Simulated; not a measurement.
**Energy landscape near a LiAg structure**

The calculation used DFT PBE, scalar-relativistic, plane waves, PAW.

Settings: cutoff 420 eV, Γ-centred mesh 12×12×12 on the computed 4-atom cell, Gaussian smearing of 0.10 eV; no spin polarisation.

Reference cell:

```yaml
crystal:
  lattice:
    - [-2.32814, 2.32814, 3.02660]
    - [2.32814, -2.32814, 3.02660]
    - [2.32814, 2.32814, -3.02660]
  atoms:
    - { symbol: Li, position: [0.25000, 0.75000, 0.50000] }
    - { symbol: Li, position: [0.50000, 0.50000, 0.00000] }
    - { symbol: Ag, position: [0.75000, 0.25000, 0.50000] }
    - { symbol: Ag, position: [0.00000, 0.00000, 0.00000] }
```

Each variant moves atoms of this cell by the vectors given, if any (Å), and then applies a symmetric strain (tensor components, Cartesian axes). The reference cell isn't relaxed at this level. Energies are per atom at zero smearing, counted from the lowest variant. Pressure is positive in compression.

1. strain (xx yy zz yz xz xy, %) 5.99 5.99 -0.01 0.00 0.00 0.00
2. strain (xx yy zz yz xz xy, %) -1.85 -1.85 1.15 0.00 0.00 0.00
3. strain (xx yy zz yz xz xy, %) 2.22 2.22 5.22 0.00 0.00 0.00

```json
{"result": "A", "ΔE (meV/atom)": "0.0", "P (GPa)": "3.07"}
{"result": "B", "ΔE (meV/atom)": "8.6", "P (GPa)": "-3.19"}
{"result": "C", "ΔE (meV/atom)": "0.2", "P (GPa)": "-2.47"}
```

Problem. Which variant gave which result?

Solution. A is 2, B is 1, C is 3. The pressure falls as the cell grows: from the smallest volume to the largest the variants are 2, 3, 1.

Run times: 3 timed runs behind this (PBE single point; inputs of 4 atoms) needed 31 to 48 s of wall time each, on one thread (processor not recorded). Launch command: `dft run input.yaml --threads 1 --pin off --max-ram 1331MiB --backend cpu --events-out ev --progress --plain --runs-dir out`. The program was a development build.
